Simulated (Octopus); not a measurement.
# AlPt3 (Pm-3m) in Octopus: reference runs

How does AlPt3 come out in PBE? The cell is run as given.

Everything below comes from runs of Octopus 16.4. Logs are shortened: lines on timing, memory, paths and dates and some standing lists are left out, and cuts for length are marked.

### Step 1. The crystal as given

The structure is cubic, space group Pm-3m (No. 221). Conventional cell: a = 3.890 Å, b = 3.890 Å, c = 3.890 Å, α = 90.00°, β = 90.00°, γ = 90.00°. Around Pt (site symmetry 4/mmm) lie 8 Pt at 2.75 Å and 4 Al at 2.75 Å. Around Al (site symmetry m-3m) lie 12 Pt at 2.75 Å.

The cell comes from a database or a generator and needn't be the stable form of this composition.

### Step 2. Single point, PBE

inp reads:

```
CalculationMode = gs
UnitsOutput = eV_Angstrom
PeriodicDimensions = 3
ExperimentalFeatures = yes
PseudopotentialSet = pseudodojo_pbe
%LatticeParameters
 1*angstrom | 1*angstrom | 1*angstrom
%
%LatticeVectors
 3.88993174 | 0 | 0
 0 | 3.88993174 | 0
 0 | 0 | 3.88993174
%
%ReducedCoordinates
 "Pt" | 0.5 | 0 | 0.5
 "Pt" | 0.5 | 0.5 | 0
 "Pt" | 0 | 0.5 | 0.5
 "Al" | 0 | 0 | 0
%
%Spacing
 0.11787672*angstrom | 0.11787672*angstrom | 0.11787672*angstrom
%
DerivativesOrder = 8
%KPointsGrid
 7 | 7 | 7
%
KPointsUseSymmetries = yes
XCFunctional = gga_x_pbe + gga_c_pbe
SmearingFunction = fermi_dirac
Smearing = 0.05*eV
ExtraStates = 14
Eigensolver = chebyshev_filter
ConvRelDens = 3e-7
MaximumIter = 120
%Output
 density | cube
 elf | cube
 potential | cube
%
```

Potentials or basis: pseudodojo_pbe (PseudoDojo 0.5, PBE).

Started as:

```console
OMP_NUM_THREADS=1 octopus > out.log
```

out.log:

```text
Running octopus

[... 13 lines left out ...]

Input: [AllElectronType = no]
Input: [PseudopotentialSet = pseudodojo_pbe]
Reading Coordinates from ReducedCoordinates block

****************************** Species *******************************
  Species 'Pt'
    type             : pseudopotential
    file             : 'Pt.upf'
    file format      : UPF2
    valence charge   : 18.0
    atomic number    :  78
    form on file     : kleinman-bylander
    lmax             : 3
    llocal           : -1
    projectors per l : 2
    total projectors : 8
    application form : kleinman-bylander
    orbitals         : 10
    bound orbitals   : 10

  Species 'Al'
    type             : pseudopotential
    file             : 'Al.upf'
    file format      : UPF2
    valence charge   : 3.0
    atomic number    :  13
    form on file     : kleinman-bylander
    lmax             : 2
    llocal           : -1
    projectors per l : 2
    total projectors : 6
    application form : kleinman-bylander
    orbitals         :  4
    bound orbitals   :  4

**********************************************************************

***************************** Symmetries *****************************
Space group No.  221
International: Pm-3m
Schoenflies: Oh^1
Info: The system has    48 symmorphic symmetries that can be used.
  Index                Rotation matrix                      Fractional translations
    1 :     1   0   0     0   1   0     0   0   1      0.000000    0.000000    0.000000
    2 :    -1   0   0     0  -1   0     0   0  -1      0.000000    0.000000    0.000000
    3 :     0   1   0    -1   0   0     0   0   1      0.000000    0.000000    0.000000
    4 :     0  -1   0     1   0   0     0   0  -1      0.000000    0.000000    0.000000
    5 :    -1   0   0     0  -1   0     0   0   1      0.000000    0.000000    0.000000
    6 :     1   0   0     0   1   0     0   0  -1      0.000000    0.000000    0.000000
[... 40 lines left out ...]
   47 :     1   0   0     0   0   1     0  -1   0      0.000000    0.000000    0.000000
   48 :    -1   0   0     0   0  -1     0   1   0      0.000000    0.000000    0.000000
Info: The system also has     0 nonsymmorphic symmetries (not used for electrons).
**********************************************************************

Input: [CurvMethod = curv_affine]
Input: [DerivativesStencil = stencil_star]

****************************** Lattice *******************************
  Lattice Vectors [A]
    3.889932    0.000000    0.000000
    0.000000    3.889932    0.000000
    0.000000    0.000000    3.889932
  Cell volume =            58.8608 [A^3]
  Reciprocal-Lattice Vectors [A^-1]
    1.615243    0.000000    0.000000
    0.000000    1.615243    0.000000
    0.000000    0.000000    1.615243
  Cell angles [degree]
    alpha =   90.000
    beta  =   90.000
    gamma =   90.000
**********************************************************************

Checking if the generated full k-point grid is symmetric

    20 k-points generated from parameters :
 ---------------------------------------------------
    n =    7    7    7

    s1  =  0.50  0.50  0.50

   index |      weight  |             coordinates              |
       1 |     0.002915 |    0.000000    0.000000    0.000000  |
       2 |     0.017493 |    0.142857    0.000000    0.000000  |
[... 71 lines left out ...]
  Radii for localized parts:
    local part     =  1.2 A
    non-local part =  1.5 A
    orbitals       =  5.4 A

Info: Pseudopotential for Al
  Radii for localized parts:
    local part     =  1.4 A
    non-local part =  1.4 A
    orbitals       =  6.8 A

Input: [RelativisticCorrection = non_relativistic]
[... 11 lines left out ...]
      Block       2 contains       4 states:       5 -       8
      Block       3 contains       4 states:       9 -      12
      Block       4 contains       4 states:      13 -      16
      Block       5 contains       4 states:      17 -      20
      Block       6 contains       4 states:      21 -      24
      Block       7 contains       4 states:      25 -      28
      Block       8 contains       4 states:      29 -      32
      Block       9 contains       4 states:      33 -      36
      Block      10 contains       4 states:      37 -      40
      Block      11 contains       3 states:      41 -      43
Info: Ground-state allocation done.
Info: Could not find 'restart/gs' directory for restart.
[... 18 lines left out ...]
** Warning:
**   Cannot do LCAO for all states because there are not enough atomic orbitals.
**   Required: 43. Available: 34. 9 orbitals will be randomized.

Info: Unnormalized total charge =     57.013710
Info: Renormalized total charge =     57.000000

** Warning:
**   Symmetrization discrepancy ratio (scalar) =  7.73911E-06

Info: Setting up Hamiltonian.
Info: Performing initial LCAO calculation with     34 orbitals.
Info: Getting Hamiltonian matrix elements.

Eigenvalues [eV]
 #st  Spin   Eigenvalue      Occupation
#k =       1, k = (  0.000000,  0.000000,  0.000000)
   1   --   -86.050672       2.000000
   2   --   -86.011297       2.000000
   3   --   -86.011297       2.000000
   4   --   -40.554557       2.000000
   5   --   -40.554557       2.000000
   6   --   -40.554557       2.000000
[... 26 lines left out ...]
  33   --    20.217500       0.000000
  34   --    20.217500       0.000000
#k =       2, k = (  0.142857,  0.000000,  0.000000)
   1   --   -86.031415       2.000000
   2   --   -85.995371       2.000000
   3   --   -85.993567       2.000000
   4   --   -40.534907       2.000000
   5   --   -40.534907       2.000000
   6   --   -40.468801       2.000000
[... 26 lines left out ...]
  33   --    20.449286       0.000000
  34   --    21.054481       0.000000
[... 18 further k-points ...]
Fermi energy =    17.296624 eV
Generating random wavefunctions for states       35 and above
Orthogonalizing wavefunctions.
Info: Ground-state restart information will be written to 'restart/gs'.
Info: SCF using complex wavefunctions.
Info: Starting SCF iteration.

** Warning:
**   Symmetrization discrepancy ratio (scalar) =  4.69934E-02

*********************** SCF CYCLE ITER #    1 ************************
 etot  = -1.05597426E+04 abs_ev   =  1.25E+02 rel_ev   =  1.27E-01
 ediff =        3.88E+02 abs_dens =  3.44E+00 rel_dens =  6.04E-02
Matrix vector products: 500
Converged eigenvectors: 0

#  State  KPoint  Eigenvalue [eV]  Occupation    Error
      1       1      -86.052326    2.000000   ( 6.3E-07)
      1       2      -86.050590    2.000000   ( 8.3E-06)
      1       3      -86.048927    2.000000   ( 8.7E-06)
      1       4      -86.047343    2.000000   ( 1.0E-05)
      1       5      -86.045893    2.000000   ( 1.5E-05)
      1       6      -86.044416    2.000000   ( 1.1E-05)
      1       7      -86.043034    2.000000   ( 1.0E-05)
      1       8      -86.040378    2.000000   ( 1.5E-05)
[... 23 lines left out ...]
     43      10       32.733126    0.000000   ( 2.3E-01)
     43       9       32.758500    0.000000   ( 2.4E-01)
     43      18       32.769413    0.000000   ( 2.3E-01)
     43       8       33.198078    0.000000   ( 2.7E-01)
     43       7       33.234736    0.000000   ( 2.5E-01)
     43      17       33.484208    0.000000   ( 2.3E-01)
     43      19       33.603681    0.000000   ( 2.4E-01)
     43       1       34.905368    0.000000   ( 2.2E-01)

Density of states:

--------------------------%-------------------------------------------
--------------------------%-------------------------------------------
--------------------------%-------------------------------------------
--------------------------%-------------------------------------------
--------------------------%-------------------------------------------
--------------------------%--------------------------%-%--------------
--------------------------%--------------------------%%%--------------
%-------------------------%-------------------------%%%%--------------
%-------------------------%-------------------------%%%%-%--%-%-------
%-------------------------%------------------------%%%%%%%%%%%%%%%%%%-
                                                        ^

Fermi energy =    11.919972 eV

**********************************************************************

*********************** SCF CYCLE ITER #    2 ************************
 etot  = -1.06971681E+04 abs_ev   =  5.05E+01 rel_ev   =  4.86E-02
 ediff =        5.05E+00 abs_dens =  1.24E+00 rel_dens =  2.17E-02
Matrix vector products: 500
Converged eigenvectors: 0
[... 151 lines left out ...]
*********************** SCF CYCLE ITER #   15 ************************
 etot  = -1.07265677E+04 abs_ev   =  1.51E-06 rel_ev   =  1.43E-09
 ediff =        4.50E-07 abs_dens =  6.54E-06 rel_dens =  1.15E-07
Matrix vector products: 500
Converged eigenvectors: 240

#  State  KPoint  Eigenvalue [eV]  Occupation    Error
      1       1      -87.851424    2.000000   ( 1.1E-08)
      1       2      -87.849793    2.000000   ( 1.0E-08)
      1       3      -87.848230    2.000000   ( 5.2E-09)
      1       4      -87.846742    2.000000   ( 1.0E-08)
      1       5      -87.845380    2.000000   ( 5.3E-09)
      1       6      -87.843992    2.000000   ( 5.0E-09)
      1       7      -87.842694    2.000000   ( 5.0E-09)
      1       8      -87.840199    2.000000   ( 4.9E-09)
[... 23 lines left out ...]
     43       5       28.280126    0.000000   ( 6.3E-02)
     43      15       28.290612    0.000000   ( 4.6E-02)
     43       8       28.361436    0.000000   ( 5.4E-02)
     43      17       28.388874    0.000000   ( 4.1E-02)
     43       3       28.449295    0.000000   ( 4.5E-02)
     43      11       28.614357    0.000000   ( 5.3E-02)
     43       6       29.092424    0.000000   ( 4.4E-02)
     43      14       29.147607    0.000000   ( 7.3E-02)

Density of states:

---------------------------%------------------------------------------
---------------------------%------------------------------------------
---------------------------%------------------------------------------
---------------------------%------------------------------------------
---------------------------%------------------------------------------
---------------------------%-----------------------------%------------
---------------------------%---------------------------%%%------------
%--------------------------%---------------------------%%%------------
%--------------------------%--------------------------%%%%%----%%%%%--
%--------------------------%--------------------------%%%%%%%%%%%%%%%-
                                                          ^

Fermi energy =    10.777476 eV

**********************************************************************

Info: SCF converged in   15 iterations

** Warning:
**   Some of the states are not fully converged!

Info: Number of matrix-vector products:       7500
Info: Writing output to static/

Info: Finished writing information to 'restart/gs'.

Octopus emitted 20 warnings.
```

It took 11 min on 1 thread of Arm Neoverse V2, shared host; peak memory 1.4 GiB.

What came out:

```yaml
Free_energy: -10726.5909 eV
Band_gap_on_the_k_mesh: none (metal or under the smearing width)
```
